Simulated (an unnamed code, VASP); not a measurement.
**One calculation of SnTe, two programs**

INCAR

```
SYSTEM = SnTe
PREC = Accurate
ENCUT = 520
EDIFF = 1E-6
ISMEAR = 0
SIGMA = 0.1
LREAL = .FALSE.
LASPH = .TRUE.
NELM = 100
ALGO = Normal
ISIF = 2
LWAVE = .FALSE.
LCHARG = .FALSE.
GGA = PE
NBANDS = 28
```

The input KPOINTS:

```
regular mesh
0
G
  2 4 4
  0 0 0
```

Contents of POSCAR:

```
SnTe
1.0
   11.6399647854      0.0000000000      0.0000000000
    0.0000000000      3.2688377235      3.4617258109
    0.0000000000     -3.2688377235      3.4617258109
Sn Te
2 2
Direct
    0.1500407230      0.2346708897      0.7346708897
    0.8499592770      0.7346708897      0.2346708897
    0.0887398157      0.7893291103      0.2893291103
    0.9112601843      0.2893291103      0.7893291103
```

Input for the unnamed code:

```yaml
crystal:
  lattice:
    - [11.6399647854, 0.0, 0.0]
    - [0.0, 3.2688377235, 3.4617258109]
    - [0.0, -3.2688377235, 3.4617258109]
  atoms:
    - { symbol: Sn, position: [0.150040723, 0.2346708897, 0.7346708897] }
    - { symbol: Sn, position: [0.849959277, 0.7346708897, 0.2346708897] }
    - { symbol: Te, position: [0.0887398157, 0.7893291103, 0.2893291103] }
    - { symbol: Te, position: [0.9112601843, 0.2893291103, 0.7893291103] }
basis:
  ecutwfc: 420
kpoints:
  mp_grid: { grid: [2, 4, 4] }
hamiltonian:
  xc: pbe
scf:
  occupations: { method: gaussian, width: 0.1 }
output:
  forces: true
  stress: true
  eigenvalues: true
```

Alike in both runs: task single point; functional PBE; k mesh 2 × 4 × 4; occupations gaussian, width 0.1 eV; no spin polarisation.

|  | VASP | unnamed code |
| --- | --- | --- |
| version | VASP 6.6.1 | unnamed code |
| potentials or method | VASP PAW PBE potentials, release 64 (Sn_d, Te) | scalar-relativistic, plane waves, PAW |
| plane-wave cutoff (eV) | 520 | 420 |
| valence electrons in the cell | 40 | 60 |

The unnamed code gave:

```
gap on the k mesh at the Fermi level (eV) : 1.62
least direct gap on the mesh (eV)         : 1.67
rms of the force components (eV/Å)        : 0.497
```

What did VASP give for the same quantities?

gap on the k mesh at the Fermi level (eV): 1.62; least direct gap on the mesh (eV): 1.66; rms of the force components (eV/Å): 0.501.

Atom by atom the forces differ by 0.008 eV/Å (rms over components). With one functional, cell and mesh, what is left measures potentials, basis and numerics. The two sets of potentials don't hold the same shells in valence.

Caveats: spin-orbit coupling is left out, which moves the levels of the heavy elements.

How long it took:

|  | unnamed code | VASP |
| --- | --- | --- |
| wall time | 23 s | not given |
| run on | 1 thread | 1 core |
| processor | not recorded | Intel Xeon Platinum 8559C (Emerald Rapids) |
| launch command | `dft run input.yaml --threads 1 --pin off --max-ram 1331MiB --backend cpu --events-out ev --progress --plain --runs-dir out` | `mpirun -np 1 vasp_std > vasp.out` |

Each time is that of a single run on a host shared with other jobs, which can slow it. A time includes anything else that the run computed. The unnamed code was a development build. These times show the scale of the cost.
